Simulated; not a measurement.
BiTe3 (R3m): electronic heat capacity and spin susceptibility from the density of states

Level of theory: DFT PBEsol, scalar-relativistic, plane waves, PAW.

Settings: cutoff 420 eV, Γ-centred mesh 12×12×12 on the computed 4-atom cell, Gaussian smearing of 0.10 eV; no spin polarisation.

Relaxed cell: R3m, a = 4.185 Å, b = 4.185 Å, c = 24.909 Å, α = 90.00°, β = 90.00°, γ = 120.00°, 4 atoms in the primitive cell. Whether it is the stable form of this composition wasn't checked.

The density of states at the Fermi level is 2.618 states/eV in the cell of 4 atoms (1 formula unit; both spins, tetrahedra on a 18×18×18 mesh).

**Question.** What Sommerfeld coefficient and Pauli susceptibility does this give?

**Answer.** Per formula unit N(E_F) = 2.618 states/eV. γ = (π²/3) k_B² N(E_F) N_A = 2.357 mJ/(mol K²) per state/eV, so γ = 6.2 mJ/(mol K²), a mole of formula units. χ_P = μ_B² N(E_F) N_A = 3.23×10⁻⁵ emu/mol per state/eV gives 8.5×10⁻⁵ emu/mol. This is the bare band result: a measured γ of the same phase is as a rule larger by a factor 1 + λ from phonons and spin fluctuations, the spin part of χ is larger by the Stoner factor, and a measured χ also holds orbital and core terms. N(E_F) at one energy is sensitive to the mesh where the density of states has sharp peaks.

Spin-orbit coupling is left out, which matters for the bands of heavy elements.

Cost: 1 run of about 6.7 core-minutes, on Arm Neoverse V2 (shared hosts).